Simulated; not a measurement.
# I (Fmmm): further runs

The runs below take I through band structure, single point, equation of state, with LDA.

Everything below comes from runs of the program. Logs are shortened: lines on timing, memory, paths and dates and some standing lists are left out, and cuts for length are marked.

### 1 The structure

Symmetry: Fmmm, No. 69, orthorhombic system. The conventional cell has a = 4.384 Å, b = 4.731 Å, c = 7.820 Å, α = 90.00°, β = 90.00°, γ = 90.00°. I (site symmetry mmm) has 4 I at 3.23 Å as nearest neighbours.

### 2 Band structure, LDA

input.yaml

```yaml
crystal:
  lattice:
    - [0.0, 2.3656004428, 3.9098401324]
    - [2.1922454667, 0.0, 3.9098401324]
    - [2.1922454667, 2.3656004428, 0.0]
  atoms:
    - { symbol: I, position: [0.0, 0.0, 0.0] }
hamiltonian:
  xc: lda
  pseudopotentials: { kind: paw }
kpoints:
  mp_grid: { grid: [9, 9, 9] }
  band_path:
    path:
      - [[0.0, 0.0, 0.0], [0.5, 0.0, 0.5], [0.5, 0.1138942365, 0.6138942365], [0.0504161431, 0.5, 0.5504161431], [0.0, 0.5, 0.5], [0.0, 0.0, 0.0], [0.5, 0.5, 0.0], [0.9495838569, 0.5, 0.4495838569], [0.8622775204, 0.3622775204, 0.5], [0.5, 0.1138942365, 0.6138942365]]
      - [[0.5, 0.8861057635, 0.3861057635], [0.5, 0.5, 0.0]]
      - [[0.0, 0.5, 0.5], [0.1377224796, 0.6377224796, 0.5]]
      - [[0.8622775204, 0.3622775204, 0.5], [0.5, 0.0, 0.5]]
      - [[0.5, 0.5, 0.5], [0.0, 0.0, 0.0]]
    npoints: 14
scf:
  occupations: { method: fermi_dirac, width: 0.05 }
  n_extra_bands: 6
output:
  forces: true
  stress: true
  eigenvalues: true
  fatbands: true
```

Potentials or basis: built-in PAW.

Started as:

```
$ dft run input.yaml --threads 2 --pin off --max-ram 5632MiB --backend cpu --events-out ev --progress --plain --runs-dir out
```

What it wrote:

```text
Warning: RAYON_NUM_THREADS=2 ignored (pool sized by the plan → 2); use --threads N
scf.n_extra_bands = 6 over 9 filled bands (N_el = 17.0): the run solves 15 bands
Engine: dft, aarch64-unknown-linux-gnu
Pseudopotentials: kind: paw
Pseudopotential: I, paw, valence charge 17, recommended cutoff 420 eV (normal), I.paw
Functional definition: SPW92
  exchange = slater_x
  correlation = pw_c
Crystal: 1 atoms, lattice volume = 40.553 Å³
Basis set: ecut = 420 eV, 797 PW (Γ)
Bands: 15, of which v1, the nominal top of the filled ones, is band 9 counted from 1 (8 counted from 0)
Symmetry: 8 space group operations
Space group: Fmmm (ITA 69), of the structure as read, at distance tolerance 3.4e-5 Å
k-points: 125 of 729
Non-local potential: I, projectors of the file, l = 0: 2, l = 1: 2, l = 2: 2, l = 3: 2
PAW form: soft (Blöchl's): semilocal exchange-correlation on the pseudo side does not see the compensation charge
PAW frozen core: I, regenerated for the run's functional, and the local potential with it (the file was generated under x = pbe(κ = 0.804, μ = 0.2195149727645171), c = pbe(β = 0.06672455060314922))
PAW one-centre angular grid: I, 590 points (default); XC on 64 Gauss nodes
Initial density: superposition of atomic densities (neutral atoms: chi_scale 0, normalization atom), corrected by the library's trained network
Initial wavefunctions: pseudopotential atomic-orbital guess
Functional: x = slater, c = lda
SCF iter   1: F=—  HF=-7355.753340 eV  |F-HF|=—  |Δ(HF+E_count)|=         —  Δρ=3.85e-3  dr2=2.40e-3  ethr=1.77e-3  ⟨swp⟩=6.2  Hψ=12354  notcnv=0  defer=2
preconditioner: auto → LDOS  [metal: Δε(μ)=0.036 eV  Ē_g=14.920 eV  σ=0.050 eV  W_gap=0.17  n_scr=10 (ndim 8)  ℏωp=15.4 eV  f_vac=0.087  D(μ)=0.64/eV (n_scr^D=2)  β→1.0]
SCF iter   2: F=—  HF=-7355.752502 eV  |F-HF|=—  |Δ(HF+E_count)|=   8.38e-4  Δρ=4.78e-4  dr2=8.21e-5  ethr=1.41e-5  ⟨swp⟩=2.4  Hψ=3898  notcnv=0  defer=10
SCF iter   3: F=—  HF=-7355.752480 eV  |F-HF|=—  |Δ(HF+E_count)|=   2.17e-5  Δρ=2.02e-4  dr2=1.42e-5  ethr=4.83e-7  ⟨swp⟩=2.8  Hψ=2731  notcnv=0  defer=10
SCF iter   4: F=—  HF=-7355.752475 eV  |F-HF|=—  |Δ(HF+E_count)|=   5.80e-6  Δρ=6.96e-5  dr2=1.54e-6  ethr=8.35e-8  ⟨swp⟩=2.4  Hψ=2738  notcnv=0  defer=10
iter 5 did not close the SCF: its close was put off for the readings that it lacked (scf_convergence_deferred on its scf_iter line)
SCF iter   5: F=-7355.752474 eV  HF=-7355.752474 eV  |F-HF|=8.16e-8  |Δ(HF+E_count)|=   5.57e-7  Δρ=1.63e-5  dr2=9.70e-8  ethr=9.04e-9  ⟨swp⟩=2.0  Hψ=1906  notcnv=0  defer=10
SCF iter   6: F=-7355.752474 eV  HF=-7355.752474 eV  |F-HF|=4.40e-10  |Δ(HF+E_count)|=   3.84e-8  Δρ=1.81e-6  dr2=9.14e-10  ethr=5.71e-10  ⟨swp⟩=6.5  Hψ=10553  notcnv=0
SCF 1 converged in 6 iterations: F = -7355.752474 eV  dr2 = 9.14e-10
NSCF: frozen V_eff on 187 k-points
SCF converged after 6 iterations
Free energy (F): -7355.752474 eV
Harris-Foulkes:  -7355.752474 eV  (|F-HF|=4.40e-10)
Internal energy: -7355.747168 eV  (E = F + TS)
E sigma→0 (E₀):  -7355.749821 eV
Entropy (-TS):   -0.005306 eV (-5.306 meV/atom)
Fermi energy:    5.627851 eV
--- Per-component energies (eV) ---
  E_band       = -392.505522
  E_kinetic    = 189.180829
  E_local      = -1993.976669  (includes V_loc(G=0)·N_el)
  E_nonlocal   = -87.326566
  E_hartree    = 1021.957427
  E_xc         = -127.124153
  E_vxc        = -128.351620  (∫ρ·V_xc dr)
  E_paw        = -4657.782093  (= ΣΔE_a)
  E_vpaw       = -415.946163  (= ΣTr[D̂ρ^β])
  E_aug_tail   = 0.000066  (compensation charges beyond the density's cutoff)
  E_ewald      = -1701.457224
  E_core_change = 0.781215  (= ΣΔE_core)
  E_smearing   = -0.005306  (= −TS)
  E_closure    = -0.000000  (closes the sum)
  Σ components = -7355.752474   (vs F -7355.752474, Δ=0.00e0)
--- Forces (eV/Å), atoms counted from 1 ---
  atom   1  I      0.00000000    -0.00000000     0.00000000
  max |Σ_I F_I| component: 9.86e-32 eV/Å
--- Stress (GPa, compression-positive) ---
       -2.690594      -0.000000       0.000000
       -0.000000      -3.148740      -0.000000
        0.000000      -0.000000      -1.100893
  P = ⅓ Tr σ = -2.3134 GPa (-23.134 kbar)
--- Band table (eV; the first three rows and the last of 125) ---
  k-point 0: bands = ["-39.5911", "-39.5686", "-39.3883", "-39.3573", "-39.3166", "-8.2958", "3.7534", "6.4125", "6.6732", "9.9210", "13.3087", "13.8332", "17.7947", "17.9442", "18.2490"]
  k-point 1: bands = ["-39.5888", "-39.5693", "-39.3887", "-39.3576", "-39.3158", "-8.1653", "3.7450", "5.4284", "6.6347", "10.3054", "13.6385", "14.9144", "15.5719", "18.1781", "18.5605"]
  k-point 2: bands = ["-39.5831", "-39.5709", "-39.3896", "-39.3583", "-39.3135", "-7.8009", "3.3542", "3.8583", "6.8421", "11.0684", "13.6567", "14.0339", "17.6643", "18.5979", "19.2125"]
  k-point 124: bands = ["-39.5888", "-39.5693", "-39.3885", "-39.3574", "-39.3156", "-7.9280", "1.7024", "5.2061", "6.4342", "12.9395", "14.1893", "15.6784", "20.0496", "20.4207", "20.9100"]
```

It took 4.6 s on 2 threads of Arm Neoverse V1, shared host; peak memory 0.34 GiB.

Results:

| Property | Result |
| --- | --- |
| Free energy | -7355.7525 eV |
| Pressure | -2.3 GPa |
| Band gap on the k mesh | none (metal or under the smearing width) |

Levels at the corners of the path, in eV from the Fermi level:
| point | band 7 | band 8 | band 9 | band 10 | band 11 | band 12 |
| --- | --- | --- | --- | --- | --- | --- |
| Γ | -1.87 | 0.78 | 1.05 | 4.29 | 7.68 | 8.21 |
| Y | -4.38 | -3.44 | -0.42 | 3.90 | 6.57 | 9.76 |
| C | -3.99 | -3.34 | -1.06 | 5.25 | 6.76 | 10.10 |
| D | -3.96 | -3.68 | -0.86 | 4.03 | 5.84 | 10.62 |
| X | -4.06 | -3.75 | -0.71 | 3.85 | 5.68 | 10.46 |
| Γ | -1.87 | 0.78 | 1.05 | 4.29 | 7.68 | 8.21 |
| Z | -4.07 | 0.56 | 0.84 | 7.11 | 7.22 | 10.46 |
| D1 | -3.96 | -3.68 | -0.86 | 4.03 | 5.84 | 10.62 |
| H | -4.12 | -3.70 | -0.68 | 3.96 | 6.07 | 9.05 |
| C | -3.99 | -3.34 | -1.06 | 5.25 | 6.76 | 10.10 |
| C1 | -3.99 | -3.34 | -1.06 | 5.25 | 6.76 | 10.10 |
| Z | -4.07 | 0.56 | 0.84 | 7.11 | 7.22 | 10.46 |
| X | -4.06 | -3.75 | -0.71 | 3.85 | 5.68 | 10.46 |
| H1 | -4.12 | -3.70 | -0.68 | 3.96 | 6.07 | 9.05 |
| H | -4.12 | -3.70 | -0.68 | 3.96 | 6.07 | 9.05 |
| Y | -4.38 | -3.44 | -0.42 | 3.90 | 6.57 | 9.76 |
| L | -5.20 | -1.68 | 1.70 | 4.66 | 9.27 | 10.39 |
| Γ | -1.87 | 0.78 | 1.05 | 4.29 | 7.68 | 8.21 |

Caveat: spin-orbit coupling is left out, which moves the levels of the heavy elements; an odd number of electrons without spin polarisation forces a metal; a magnetic or distorted state may lie lower; the PAW data sets come from PBE, with cores solved anew for the run's functional, which leaves a small shift of forces and pressure.

### 3 Single point, LDA, 38.12 Å³/atom (volume scaled by 0.94)

input.yaml

```yaml
crystal:
  lattice:
    - [0.0, 2.3173093325, 3.830025081]
    - [2.1474932061, 0.0, 3.830025081]
    - [2.1474932061, 2.3173093325, 0.0]
  atoms:
    - { symbol: I, position: [0.0, 0.0, 0.0] }
hamiltonian:
  xc: lda
  pseudopotentials: { kind: paw }
kpoints:
  mp_grid: { grid: [9, 9, 9] }
scf:
  occupations: { method: fermi_dirac, width: 0.05 }
output:
  forces: true
  stress: true
  eigenvalues: true
```

Potentials or basis: built-in PAW.

Started as:

```
$ dft run input.yaml --threads 2 --pin off --max-ram 5632MiB --backend cpu --events-out ev --progress --plain --runs-dir out
```

What it wrote:

```text
Warning: RAYON_NUM_THREADS=2 ignored (pool sized by the plan → 2); use --threads N
[... 6 set-up lines as earlier in the session ...]
Crystal: 1 atoms, lattice volume = 38.120 Å³
Basis set: ecut = 420 eV, 773 PW (Γ)
Bands: 13, of which v1, the nominal top of the filled ones, is band 9 counted from 1 (8 counted from 0)
[... 2 set-up lines as earlier in the session ...]
k-points: 125 of 729
[... 7 set-up lines as earlier in the session ...]
SCF iter   1: F=—  HF=-7355.777475 eV  |F-HF|=—  |Δ(HF+E_count)|=         —  Δρ=4.15e-3  dr2=2.67e-3  ethr=1.77e-3  ⟨swp⟩=6.2  Hψ=11007  notcnv=0
preconditioner: auto → Kerker (q_TF=auto, 2.385 Å⁻¹)  [metal: Δε(μ)=0.044 eV  Ē_g=13.378 eV  σ=0.050 eV  W_gap=0.21  n_scr=10 (ndim 8)  ℏωp=15.9 eV  f_vac=0.044  D(μ)=0.53/eV (n_scr^D=0)]
SCF iter   2: F=—  HF=-7355.776536 eV  |F-HF|=—  |Δ(HF+E_count)|=   9.39e-4  Δρ=2.55e-3  dr2=1.11e-3  ethr=1.57e-5  ⟨swp⟩=2.0  Hψ=3177  notcnv=0
SCF iter   3: F=—  HF=-7355.776405 eV  |F-HF|=—  |Δ(HF+E_count)|=   1.31e-4  Δρ=6.99e-4  dr2=1.10e-4  ethr=6.53e-6  ⟨swp⟩=2.0  Hψ=2691  notcnv=0
SCF iter   4: F=—  HF=-7355.776292 eV  |F-HF|=—  |Δ(HF+E_count)|=   1.13e-4  Δρ=2.79e-4  dr2=2.09e-5  ethr=6.46e-7  ⟨swp⟩=2.0  Hψ=2672  notcnv=0
SCF iter   5: F=—  HF=-7355.776284 eV  |F-HF|=—  |Δ(HF+E_count)|=   7.78e-6  Δρ=5.57e-5  dr2=2.07e-6  ethr=1.23e-7  ⟨swp⟩=2.0  Hψ=2683  notcnv=0
SCF iter   6: F=—  HF=-7355.776285 eV  |F-HF|=—  |Δ(HF+E_count)|=   2.75e-7  Δρ=1.95e-5  dr2=2.89e-7  ethr=1.22e-8  ⟨swp⟩=2.2  Hψ=1834  notcnv=0
SCF iter   7: F=-7355.776285 eV  HF=-7355.776285 eV  |F-HF|=3.91e-9  |Δ(HF+E_count)|=   8.41e-8  Δρ=3.26e-6  dr2=7.70e-9  ethr=5.88e-10  ⟨swp⟩=6.2  Hψ=7417  notcnv=0
SCF 1 converged in 7 iterations: F = -7355.776285 eV  dr2 = 7.70e-9
SCF converged after 7 iterations
Free energy (F): -7355.776285 eV
Harris-Foulkes:  -7355.776285 eV  (|F-HF|=3.91e-9)
Internal energy: -7355.771844 eV  (E = F + TS)
E sigma→0 (E₀):  -7355.774064 eV
Entropy (-TS):   -0.004441 eV (-4.441 meV/atom)
Fermi energy:    6.537198 eV
--- Per-component energies (eV) ---
  E_band       = -380.382111
  E_kinetic    = 189.818235
  E_local      = -1935.608212  (includes V_loc(G=0)·N_el)
  E_nonlocal   = -87.300608
  E_hartree    = 998.727108
  E_xc         = -127.511655
  E_vxc        = -128.852349  (∫ρ·V_xc dr)
  E_paw        = -4657.763570  (= ΣΔE_a)
  E_vpaw       = -415.892685  (= ΣTr[D̂ρ^β])
  E_aug_tail   = 0.000049  (compensation charges beyond the density's cutoff)
  E_ewald      = -1736.914406
  E_core_change = 0.781215  (= ΣΔE_core)
  E_smearing   = -0.004441  (= −TS)
  E_closure    = -0.000000  (closes the sum)
  Σ components = -7355.776285   (vs F -7355.776285, Δ=0.00e0)
--- Forces (eV/Å), atoms counted from 1 ---
  atom   1  I     -0.00000000     0.00000000    -0.00000000
  max |Σ_I F_I| component: 2.22e-31 eV/Å
--- Stress (GPa, compression-positive) ---
       -0.533439      -0.000000      -0.000000
       -0.000000      -0.575341      -0.000000
       -0.000000      -0.000000      -1.032064
  P = ⅓ Tr σ = -0.7136 GPa (-7.136 kbar)
--- Band table (eV; the first three rows and the last of 125) ---
  k-point 0: bands = ["-38.8525", "-38.8219", "-38.6453", "-38.6129", "-38.5770", "-7.8085", "4.4628", "7.4130", "7.6936", "10.6897", "14.1393", "14.8968", "18.7172"]
  k-point 1: bands = ["-38.8495", "-38.8227", "-38.6458", "-38.6133", "-38.5758", "-7.6636", "4.4499", "6.3264", "7.6547", "11.0831", "14.5510", "15.9970", "16.4470"]
  k-point 2: bands = ["-38.8421", "-38.8248", "-38.6471", "-38.6142", "-38.5729", "-7.2559", "4.0651", "4.5746", "7.8877", "11.8731", "14.4560", "14.9651", "18.9076"]
  k-point 124: bands = ["-38.8495", "-38.8227", "-38.6456", "-38.6130", "-38.5755", "-7.3805", "2.1720", "6.0608", "7.4198", "13.8278", "15.2137", "16.9174", "21.1062"]
```

Wall time 2.1 s (2 threads of Arm Neoverse V1, shared host); peak memory 0.33 GiB.

What came out:

* Free energy: -7355.7763 eV
* Pressure: -0.7 GPa
* Band gap on the k mesh: none (metal or under the smearing width)

Caveat: an odd number of electrons without spin polarisation forces a metal; a magnetic or distorted state may lie lower; the PAW data sets come from PBE, with cores solved anew for the run's functional, which leaves a small shift of forces and pressure.

### 4 Single point, LDA, 38.93 Å³/atom (volume scaled by 0.96)

input.yaml

```yaml
crystal:
  lattice:
    - [0.0, 2.33362895, 3.8569979773]
    - [2.1626168959, 0.0, 3.8569979773]
    - [2.1626168959, 2.33362895, 0.0]
  atoms:
    - { symbol: I, position: [0.0, 0.0, 0.0] }
hamiltonian:
  xc: lda
  pseudopotentials: { kind: paw }
kpoints:
  mp_grid: { grid: [9, 9, 9] }
scf:
  occupations: { method: fermi_dirac, width: 0.05 }
output:
  forces: true
  stress: true
  eigenvalues: true
  write_density: true
  write_potential: true
  elf: true
  volumetric_format: npy
```

Started as:

```
$ dft run input.yaml --threads 2 --pin off --max-ram 5632MiB --backend cpu --events-out ev --progress --plain --runs-dir out
```

Wall time 2.7 s (2 threads of Arm Neoverse V1, shared host); peak memory 0.34 GiB.

The run converged. Its results:

| Property | Result |
| --- | --- |
| Free energy | -7355.7711 eV |
| Pressure | -1.3 GPa |
| Band gap on the k mesh | none (metal or under the smearing width) |

Caveat: an odd number of electrons without spin polarisation forces a metal; a magnetic or distorted state may lie lower; the PAW data sets come from PBE, with cores solved anew for the run's functional, which leaves a small shift of forces and pressure.

### 5 Single point, LDA, 39.74 Å³/atom (volume scaled by 0.98)

input.yaml

```yaml
crystal:
  lattice:
    - [0.0, 2.3497234514, 3.8835988039]
    - [2.1775319666, 0.0, 3.8835988039]
    - [2.1775319666, 2.3497234514, 0.0]
  atoms:
    - { symbol: I, position: [0.0, 0.0, 0.0] }
hamiltonian:
  xc: lda
  pseudopotentials: { kind: paw }
kpoints:
  mp_grid: { grid: [9, 9, 9] }
scf:
  occupations: { method: fermi_dirac, width: 0.05 }
output:
  forces: true
  stress: true
  eigenvalues: true
```

Started as:

```
$ dft run input.yaml --threads 2 --pin off --max-ram 5632MiB --backend cpu --events-out ev --progress --plain --runs-dir out
```

Run time: 2 s. Hardware: 2 threads of Arm Neoverse V1, shared host; peak memory 0.33 GiB.

Results (log left out):

| Property | Result |
| --- | --- |
| Free energy | -7355.7630 eV |
| Pressure | -1.9 GPa |
| Band gap on the k mesh | none (metal or under the smearing width) |

Caveat: an odd number of electrons without spin polarisation forces a metal; a magnetic or distorted state may lie lower; the PAW data sets come from PBE, with cores solved anew for the run's functional, which leaves a small shift of forces and pressure.

### 6 Single point, LDA, 40.55 Å³/atom

Edit input.yaml of step 5 so:

```diff
@@ -2,5 +2,5 @@
   lattice:
-    - [0.0, 2.3497234514, 3.8835988039]
-    - [2.1775319666, 0.0, 3.8835988039]
-    - [2.1775319666, 2.3497234514, 0.0]
+    - [0.0, 2.3656004428, 3.9098401324]
+    - [2.1922454667, 0.0, 3.9098401324]
+    - [2.1922454667, 2.3656004428, 0.0]
   atoms:
```

Potentials or basis: built-in PAW.

Started as:

```
$ dft run input.yaml --threads 2 --pin off --max-ram 5632MiB --backend cpu --events-out ev --progress --plain --runs-dir out
```

Run time: 2.1 s. Hardware: 2 threads of Arm Neoverse V1, shared host; peak memory 0.33 GiB.

Results (log left out):

```
Free energy            : -7355.7525 eV
Pressure               : -2.3 GPa
Band gap on the k mesh : none (metal or under the smearing width)
```

Caveat: an odd number of electrons without spin polarisation forces a metal; a magnetic or distorted state may lie lower; the PAW data sets come from PBE, with cores solved anew for the run's functional, which leaves a small shift of forces and pressure.

### 7 Single point, LDA, 41.36 Å³/atom (volume scaled by 1.02)

Edit input.yaml of step 6 so:

```diff
@@ -2,5 +2,5 @@
   lattice:
-    - [0.0, 2.3656004428, 3.9098401324]
-    - [2.1922454667, 0.0, 3.9098401324]
-    - [2.1922454667, 2.3656004428, 0.0]
+    - [0.0, 2.3812671275, 3.935733868]
+    - [2.2067640717, 0.0, 3.935733868]
+    - [2.2067640717, 2.3812671275, 0.0]
   atoms:
```

Started as:

```
$ dft run input.yaml --threads 2 --pin off --max-ram 5632MiB --backend cpu --events-out ev --progress --plain --runs-dir out
```

Wall time 2.3 s (2 threads of Arm Neoverse V1, shared host); peak memory 0.34 GiB.

It converged, with:

```
Free energy            : -7355.7397 eV
Pressure               : -2.7 GPa
Band gap on the k mesh : none (metal or under the smearing width)
```

Caveat: an odd number of electrons without spin polarisation forces a metal; a magnetic or distorted state may lie lower; the PAW data sets come from PBE, with cores solved anew for the run's functional, which leaves a small shift of forces and pressure.

### 8 Single point, LDA, 42.17 Å³/atom (volume scaled by 1.04)

Edit input.yaml of step 7 so:

```diff
@@ -2,5 +2,5 @@
   lattice:
-    - [0.0, 2.3812671275, 3.935733868]
-    - [2.2067640717, 0.0, 3.935733868]
-    - [2.2067640717, 2.3812671275, 0.0]
+    - [0.0, 2.3967303343, 3.9612912976]
+    - [2.2210941101, 0.0, 3.9612912976]
+    - [2.2210941101, 2.3967303343, 0.0]
   atoms:
```

Started as:

```
$ dft run input.yaml --threads 2 --pin off --max-ram 5632MiB --backend cpu --events-out ev --progress --plain --runs-dir out
```

It took 2.3 s on 2 threads of Arm Neoverse V1, shared host; peak memory 0.34 GiB.

The run converged. Its results:

```yaml
Free_energy: -7355.7251 eV
Pressure: -3.1 GPa
Band_gap_on_the_k_mesh: none (metal or under the smearing width)
```

Caveat: an odd number of electrons without spin polarisation forces a metal; a magnetic or distorted state may lie lower; the PAW data sets come from PBE, with cores solved anew for the run's functional, which leaves a small shift of forces and pressure.

### 9 Single point, LDA, 42.99 Å³/atom (volume scaled by 1.06)

Edit input.yaml of step 8 so:

```diff
@@ -2,5 +2,5 @@
   lattice:
-    - [0.0, 2.3967303343, 3.9612912976]
-    - [2.2210941101, 0.0, 3.9612912976]
-    - [2.2210941101, 2.3967303343, 0.0]
+    - [0.0, 2.4119965442, 3.9865231326]
+    - [2.2352415877, 0.0, 3.9865231326]
+    - [2.2352415877, 2.4119965442, 0.0]
   atoms:
```

Potentials or basis: built-in PAW.

Started as:

```
$ dft run input.yaml --threads 2 --pin off --max-ram 5632MiB --backend cpu --events-out ev --progress --plain --runs-dir out
```

It took 2.4 s on 2 threads of Arm Neoverse V1, shared host; peak memory 0.34 GiB.

It converged, with:

- Free energy: -7355.7088 eV
- Pressure: -3.4 GPa
- Band gap on the k mesh: none (metal or under the smearing width)

Caveat: an odd number of electrons without spin polarisation forces a metal; a magnetic or distorted state may lie lower; the PAW data sets come from PBE, with cores solved anew for the run's functional, which leaves a small shift of forces and pressure.

### 10 Equation of state, LDA

No new run: the results of the series are fitted here.

Results:

* Equilibrium volume: 37.29 Å³/atom (rough: see the caveat)
* Bulk modulus at fixed shape and positions: 34 GPa (rough)

Energy against volume, from the lowest point:
| volume (Å³/atom) | energy (meV/atom) |
| --- | --- |
| 38.120 | 0.00 |
| 38.931 | 5.18 |
| 39.742 | 13.24 |
| 40.553 | 23.81 |
| 41.364 | 36.56 |
| 42.175 | 51.21 |
| 42.986 | 67.49 |

Caveat: the minimum lies near or beyond the end of the volumes run; the cell was scaled at fixed shape and fractional positions, which overstates the stiffness of a crystal with free parameters, most of all of layers and chains. The run has no spin-orbit coupling, so splittings on I are missing.
